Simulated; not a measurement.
# ZnO: the cost of one run

Method: DFT r2SCAN, scalar-relativistic, plane waves, PAW.

1 further run of the same task is left out (set aside as unsound or not needed). Runs told in other sessions of the task aren't counted.

## (1) The system as given

Symmetry: P6_3mc, No. 186, hexagonal system. The conventional cell has a = 3.235 Å, b = 3.235 Å, c = 5.211 Å, α = 90.00°, β = 90.00°, γ = 120.00°. Around Zn (site symmetry 3m) lie 4 O at 1.97 to 1.98 Å. Around O (site symmetry 3m) lie 4 Zn at 1.97 to 1.98 Å.

As a file:

```
Zn O
1.0
     3.23520    0.00000    0.00000
    -1.61760    2.80177    0.00000
     0.00000    0.00000    5.21142
Zn O
2 2
Direct
  0.33333 0.66667 0.00124
  0.66667 0.33333 0.50124
  0.33333 0.66667 0.38086
  0.66667 0.33333 0.88086
```

This cell was relaxed beforehand with the same method: volume 11.81 Å³/atom, gap on the mesh 1.24 eV.

## (2) The reference cell

Reference values: F = -7789.8530 eV; pressure 0.00 GPa; largest force 0.000 eV/Å; gap on the mesh 1.24 eV. It was computed beforehand with the settings of the runs below.

## (3) Next: random displacements

All atoms are moved at random with no net shift, in some cells together with a random strain.

## (4) Point rms move = 0.194 Å

input.yaml reads:

```yaml
crystal:
  lattice:
    - [3.2097605308, 0.0081962819, -0.0209480213]
    - [-1.597782077, 2.8260344229, 0.0375000946]
    - [-0.0337440757, 0.0502697839, 5.1754208565]
  atoms:
    - { symbol: Zn, position: [0.4061258312, 0.7239333406, -0.0216165536] }
    - { symbol: Zn, position: [0.6004480969, 0.3038517974, 0.5064983443] }
    - { symbol: O, position: [0.3137974053, 0.6041998614, 0.377041276] }
    - { symbol: O, position: [0.6796286666, 0.3680150007, 0.9022769333] }
basis:
  ecutwfc: 500
kpoints:
  mp_grid: { grid: [12, 12, 6] }
hamiltonian:
  xc: r2scan
scf:
  occupations: { method: gaussian, width: 0.05 }
output:
  forces: true
  stress: true
  eigenvalues: true
```

Command:

```console
$ dft run input.yaml --threads 2 --pin off --max-ram 5120MiB --backend cpu --events-out ev --progress --plain --runs-dir out
```

What time and memory should one allow on 2 threads of Arm Neoverse N1, shared host?

About 92 s, with a peak of 0.85 GiB.
